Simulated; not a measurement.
## MgSe: the effect of functional

Crystal: MgSe.

```
Se Mg
1.0
     4.22147    0.00000    0.00000
    -2.11073    3.65590    0.00000
     0.00000    0.00000    6.81672
Se Mg
2 2
Direct
  0.33333 0.66667 0.37669
  0.66667 0.33333 0.87669
  0.33333 0.66667 0.99831
  0.66667 0.33333 0.49831
```

The cell comes from a database or a generator and needn't be the stable form of this composition.

Alike in all runs:

```yaml
Program: an electronic-structure code
Task: band structure
Potentials_or_basis: all-electron LAPW, scalar-relativistic
Basis_error_allowed: 0.002 eV/atom
k_mesh: 7 × 7 × 4
Occupations: fermi-dirac, width 0.05 eV
Spin: no spin polarisation
```

```csv
functional,cutoff,gap on the mesh (eV),pressure (GPa)
PBEsol,204 eV (chosen from the basis error),?,?
LDA,205 eV (chosen from the basis error),2.39,-1.8
r2SCAN,204 eV (chosen from the basis error),3.36,0.0
```

Problem. What does the run with functional PBEsol give?

Solution. gap on the mesh 2.52 eV; pressure -0.3 GPa.

Wall time of the runs with 4 atoms in the input: LDA band structure, 18 s; PBEsol band structure, 18 s; r2SCAN band structure, 20 s. They ran on 2 threads of Arm Neoverse V2. The times give a sense of scale, and aren't a controlled comparison. The hosts were shared, so the times are rough. The program was a development build.
